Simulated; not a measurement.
## Ba: what changed settings do

All trials start from this input:

```yaml
crystal:
  lattice:
    - [4.3116136979, 0.0, 0.0]
    - [-2.155806849, 3.7339669937, 0.0]
    - [0.0, 0.0, 3.9134133]
  atoms:
    - { symbol: Ba, position: [0.0, 0.0, 0.0] }
basis:
  ecutwfc: 420
kpoints:
  mp_grid: { grid: [6, 6, 4] }
hamiltonian:
  xc: pbe
scf:
  occupations: { method: gaussian, width: 0.1 }
output:
  forces: true
  stress: true
  eigenvalues: true
```

Command:

```bash
dft run input.yaml --threads 1 --pin off --max-ram 1331MiB --backend cpu --events-out ev --progress --plain --runs-dir out
```

The run converges in 6 SCF iterations on 21 irreducible k-points: pressure 0.03 GPa, no gap.

These settings were drawn at random to show what each does; none of the numbers is a converged property of the crystal. Each trial's input is given as a difference from the reference's; energies are extrapolated to zero smearing where there is one, and pressure is positive in compression. Charged cells sit in a uniform background, and their pressures hang on that convention.

Trial 1 (volume scaled):

```diff
 crystal:
   lattice:
-    - [4.3116136979, 0.0, 0.0]
-    - [-2.155806849, 3.7339669937, 0.0]
-    - [0.0, 0.0, 3.9134133]
+    - [4.5172326286, 0.0, 0.0]
+    - [-2.2586163143, 3.9120382112, 0.0]
+    - [0.0, 0.0, 4.1000422317]
 basis:
-  ecutwfc: 420
+  ecutwfc: 370
+  ecutrho_ratio: 3
```

The run converges in 6 SCF iterations on 21 irreducible k-points: energy 29.9 meV per atom above the reference, pressure -0.90 GPa, no gap. It warns that the cutoff lies under the recommended one, 420 eV for these potentials.

Trial 2:

```diff
 kpoints:
-  mp_grid: { grid: [6, 6, 4] }
+  mp_grid: { kspacing: 0.37 }
 output:
-  forces: true
+  forces: false
```

The run converges in 6 SCF iterations on 15 irreducible k-points: energy 18.7 meV per atom below the reference, pressure -0.04 GPa.

Trial 3:

```diff
 scf:
-  occupations: { method: gaussian, width: 0.1 }
+  occupations: { method: fermi_dirac, width: "100 K" }
```

The run converges in 6 SCF iterations on 21 irreducible k-points: energy 0.82 meV per atom above the reference, pressure 0.01 GPa, no gap.

Trial 4:

```diff
+total_charge: -0.5
-basis:
-  ecutwfc: 420
+basis: {}
 scf:
+  max_iter: 80
+  convergence: { dr2_threshold: "1e-4 eV" }
```

The run converges in 6 SCF iterations on 21 irreducible k-points: pressure -4.48 GPa (with the neutralising background of the charged cell), no gap. It warns that the SCF threshold is loose for the forces; that the SCF threshold is loose for the stress.

Trial 5 (volume scaled):

```diff
 crystal:
   lattice:
-    - [4.3116136979, 0.0, 0.0]
-    - [-2.155806849, 3.7339669937, 0.0]
-    - [0.0, 0.0, 3.9134133]
+    - [4.5561762104, 0.0, 0.0]
+    - [-2.2780881052, 3.9457643423, 0.0]
+    - [0.0, 0.0, 4.1353891671]
 basis:
+  xc_grid: 3
 kpoints:
-  mp_grid: { grid: [6, 6, 4] }
+  mp_grid: { grid: [1, 1, 1] }
 hamiltonian:
-  xc: pbe
+  xc: rpbe
 scf:
-  occupations: { method: gaussian, width: 0.1 }
+  occupations: { method: methfessel_paxton, width: 0.045 }
+  max_iter: 82
```

The run converges in 6 SCF iterations on 1 irreducible k-point: pressure 1.64 GPa, gap on the sampled k-points 2.75 eV (the reference is a metal, so it comes from the sampling or the changed settings).

Trial 6:

```diff
+total_charge: 13
 kpoints:
-  mp_grid: { grid: [6, 6, 4] }
+  mp_grid: { kspacing: 1.0 }
 hamiltonian:
+  dispersion: d3bj
 scf:
-  occupations: { method: gaussian, width: 0.1 }
+  occupations: { method: fixed }
+  max_iter: 98
+relax:
+  adjacent_minimum: "off"
+  f_tol: 0.01
+  max_steps: 10
+  cell: { p_target: 5 }
```

The program refuses the input:

```text
  1. inconsistent input (total_charge): 13 leaves -3.000 electrons of the 10 valence electrons — a charged cell must keep at least one electron
```

Next try, with these keys changed back:

```diff
-total_charge: 13
```

The relaxation ends after 7 steps and 35 SCF iterations, 387 meV per atom in free energy under its start, at 36.47 Å³/atom: pressure 5.03 GPa, no gap. It warns that bands overlap at the filling; that the bands looked metallic on the way.

Trial 7 (the one atom moved, which only shifts the crystal as a whole):

```diff
 crystal:
   atoms:
-    - { symbol: Ba, position: [0.0, 0.0, 0.0] }
+    - { symbol: Ba, position: [0.0456757933, 0.0403005853, 0.0305679337] }
-basis:
-  ecutwfc: 420
+basis: {}
 kpoints:
-  mp_grid: { grid: [6, 6, 4] }
+  mp_grid: { grid: [3, 3, 1] }
 scf:
+  max_iter: 30
+  convergence: { dr2_threshold: "1e-8 eV" }
```

The run converges in 7 SCF iterations on 3 irreducible k-points: energy 224 meV per atom below the reference, pressure 3.96 GPa, no gap. It warns that the SCF threshold is loose for the stress.

Trial 8:

```diff
 kpoints:
-  mp_grid: { grid: [6, 6, 4] }
+  mp_grid: { grid: [4, 2, 2], shift: [0.5, 0.5, 0.5] }
 hamiltonian:
+  pseudopotentials: { kind: nc, source: vasp }
 scf:
-  occupations: { method: gaussian, width: 0.1 }
+  occupations: { method: fixed }
+  max_iter: 71
 output:
-  stress: true
+  stress: false
```

The program refuses the input:

```text
Error: YAML parse error: error: line 14 column 41: unknown variant `vasp`, expected one of jth, dft, spms
```

Next try, with these keys changed back:

```diff
 hamiltonian:
-  pseudopotentials: { kind: nc, source: vasp }
```

The run converges in 6 SCF iterations on 3 irreducible k-points: energy 290 meV per atom above the reference, gap on the sampled k-points 0.02 eV (the reference is a metal, so it comes from the sampling or the changed settings). It warns that the mesh lowers the symmetry.

Trial 9:

```diff
 kpoints:
-  mp_grid: { grid: [6, 6, 4] }
+  mp_grid: { grid: [3, 3, 2] }
 hamiltonian:
-  xc: pbe
+  xc: lda
+  dispersion: d3bj
```

The run converges in 7 SCF iterations on 6 irreducible k-points: pressure -4.13 GPa, no gap. It warns that the dispersion damping is borrowed from another functional.

Trial 10:

```diff
 kpoints:
-  mp_grid: { grid: [6, 6, 4] }
+  mp_grid: { grid: [3, 1, 3] }
 hamiltonian:
-  xc: pbe
+  xc: revpbe
 scf:
-  occupations: { method: gaussian, width: 0.1 }
+  occupations: { method: methfessel_paxton, width: 0.0016 }
+  n_extra_bands: 5
+  algorithm: all
+  max_iter: 61
```

The program refuses the input:

```text
Error: YAML parse error: error: line 17 column 14: unknown variant `all`, expected one of auto, density_mixing, direct_min
```

Next try, with these keys changed back:

```diff
 scf:
-  algorithm: all
```

The run converges in 6 SCF iterations on 4 irreducible k-points: pressure 2.55 GPa, gap on the sampled k-points 0.73 eV (the reference is a metal, so it comes from the sampling or the changed settings). It warns that the mesh lowers the symmetry.

Wall time of the runs, where recorded: LDA+D3(BJ) single point, 3.9 s; RPBE single point, 4.8 s; PBE single point (7 runs), 2.2 to 11 s each; revPBE single point, 5.1 s; PBE+D3(BJ) cell relaxation, 22 s. They ran on one thread (processor not recorded). Each time covers all that its run computed. The program was a development build.
